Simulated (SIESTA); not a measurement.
**LiO under changes of volume**

One of the cells (7.608 Å³/atom); the others are scaled copies at fixed shape and fractional positions:

```xyz
2
Lattice="2.6716 0.0000 0.0000 0.0000 2.6716 0.0000 0.0000 0.0000 2.1319" Properties=species:S:1:pos:R:3 pbc="T T T"
O     1.3358    1.3358    1.0659
Li    0.0000    0.0000    0.0000
```

The cell comes from a database or a generator and needn't be the stable form of this composition.

```yaml
Program: SIESTA 5.4.2
Functional: PBEsol
Potentials_or_basis: PseudoDojo 0.4 standard (PBEsol files)
Basis: DZP (energy shift 0.003 Ry; two zetas on semicore shells)
Grid_cutoff: 800 Ry
Energy_shift: 0.003 Ry
k_mesh: 10 × 10 × 12
Occupations: fermi-dirac, width 0.05 eV
Spin: no spin polarisation
```

| volume (Å³/atom) | energy over the lowest point (meV/atom) | pressure (GPa) |
| --- | --- | --- |
| 7.152 | 0.00 | 1.1 |
| 7.304 | 0.07 | -1.0 |
| 7.456 | 2.10 | -3.0 |
| 7.608 | 5.93 | -4.8 |
| 7.760 | 11.37 | -6.4 |
| 7.912 | ? | ? |
| 8.065 | 26.53 | -9.2 |

Q: What does the run at 7.912 Å³/atom give?

A: Energy over the lowest point 18.29 meV/atom; pressure -7.9 GPa.

Worked out: A Birch-Murnaghan fit of order 3 (a polynomial in V^(-2/3)) to the other rows has its minimum at 7.22 Å³/atom with B0 = V·E''(V) = 105 GPa and B' = 3.9 at fixed shape and positions, which overstates the stiffness. It gives 18.26 meV/atom at 7.912 Å³/atom, against the run's 18.29, and -dE/dV = -8.0 GPa, against -7.9.

Energies are extrapolated to zero smearing.

Caveats: the basis of atomic orbitals isn't converged, which shifts pressures, moduli and gaps; an odd number of electrons without spin polarisation forces a metal; a magnetic or distorted state may lie lower.

Time and hardware: 7 timed runs behind this (PBEsol single point; inputs of 2 atoms) took 31 to 35 s of wall time each (median 33 s), on one thread of AMD EPYC 9R45 (Zen 5). Launch command of the longest: `siesta < LiO.fdf > LiO.out 2>&1`. The hosts were shared with other jobs.
